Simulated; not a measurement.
# How the vibrations of Hf$_{2}$S change with volume

All numbers below come from an electronic-structure code, DFT PBEsol, scalar-relativistic, plane waves, PAW. Cutoff 420 eV, 12×12×4 k-points (Γ-centred), Fermi-Dirac smearing of 0.15 eV. No spin polarisation. Phonons by linear response, acoustic sum rule imposed.

Equilibrium structure at this level:
```
CELL_PARAMETERS angstrom
3.34021 0.00000 0.00000
-1.67010 2.89271 0.00000
0.00000 0.00000 11.70887
ATOMIC_POSITIONS crystal
Hf 0.66667 0.33333 0.89872
Hf 0.33333 0.66667 0.39872
Hf 0.66667 0.33333 0.60128
Hf 0.33333 0.66667 0.10128
S 0.00000 0.00000 0.75000
S 0.00000 0.00000 0.25000
```

In a metal, frequencies depend on the k mesh and the smearing, soft modes most. Spin–orbit coupling is left out, which matters for heavy elements. A semilocal functional can close a gap that the real compound has.

Cells at 0.98 and 1.02 times the equilibrium volume were relaxed in shape and atoms as far as symmetry leaves them free; γ = −d ln ν / d ln V, modes matched by rank.

(1) Give the optical frequencies at Γ (cm⁻¹) at the three volumes and the mode Grüneisen parameters.

(2) What pressures hold the two strained cells, and what bulk modulus follows?

Answers

(1)
| 0.98 V | V | 1.02 V | γ | degeneracy |
| --- | --- | --- | --- | --- |
| 74 | 74 | 73 | 0.52 | 2 |
| 85 | 82 | 80 | 1.45 | 2 |
| 113 | 110 | 107 | 1.36 | 2 |
| 119 | 116 | 112 | 1.45 | 1 |
| 136 | 132 | 129 | 1.24 | 1 |
| 156 | 150 | 146 | 1.66 | 1 |
| 273 | 265 | 258 | 1.45 | 2 |
| 279 | 272 | 264 | 1.37 | 2 |
| 333 | 322 | 311 | 1.76 | 1 |
| 334 | 322 | 311 | 1.78 | 1 |

(2) 2.95 GPa at 0.98 V and -2.67 GPa at 1.02 V, so B = −dP/d ln V ≈ 140 GPa.

Wall-clock times, where recorded: PBEsol cell relaxation (6 atoms), 42 s on 2 threads of Intel Xeon 6975P-C (Granite Rapids); PBEsol fixed-volume relaxation (2 runs, 6 atoms), 91 s to 1.9 min each on 2 threads of Intel Xeon Platinum 8259CL (Skylake/Cascade Lake); PBEsol phonon run (3 runs), 6.2 to 8.7 min each on 2 threads of Intel Xeon Platinum 8259CL (Skylake/Cascade Lake). The times give a sense of scale, and aren't a controlled comparison. The hosts were shared with other jobs. The program was a development build.
